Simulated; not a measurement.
# Turned bonded groups in SrC₂

Theory: DFT PBE+D3(BJ), scalar-relativistic, plane waves, PAW.

Cutoff 420 eV; k points 8×8×8 on the computed 3-atom cell (Γ-centred); Gaussian smearing, width 0.02 eV; no spin polarisation for the host; each changed cell takes a mesh and smearing chosen by its own gap and starts from the host's moments or customary ones, or runs without spin. Cells and atoms are relaxed to the nearest stationary point that keeps the symmetry of their start (forces under 0.02 to 0.04 eV/Å, stress under 0.1 to 0.2 GPa); energies are at zero smearing, without zero-point or thermal terms.

First relaxed cell:

```yaml
crystal:
  lattice:
    - [-2.03966, 2.03966, 3.38148]
    - [2.03966, -2.03966, 3.38148]
    - [2.03966, 2.03966, -3.38148]
  atoms:
    - { symbol: Sr, position: [0.00000, 0.00000, 0.00000] }
    - { symbol: C, position: [0.40686, 0.40686, 0.00000] }
    - { symbol: C, position: [0.59314, 0.59314, 0.00000] }
```

After turning one bonded group (molecular ion or hydroxyl) at random and relaxing again (A):

```
Sr C
1.0
    -2.11467    1.84311    3.30615
     1.93936   -2.23541    3.43707
     2.14684    2.26747   -3.54275
Sr C
1 2
Direct
  0.00000 0.00000 0.00000
  0.43442 0.42200 0.03582
  0.56558 0.57800 0.96418
```

The table gives the energy and gap of these cells against the first.

```tsv
cell	ΔE (meV/atom)	space group	gap on mesh (eV)
first	0.0	I4/mmm	1.60
A	-1.6	P-1	1.83
```

Cost: 3 runs of about 1.1 core-minutes in all, on Intel Xeon (Skylake/Cascade Lake) (shared hosts).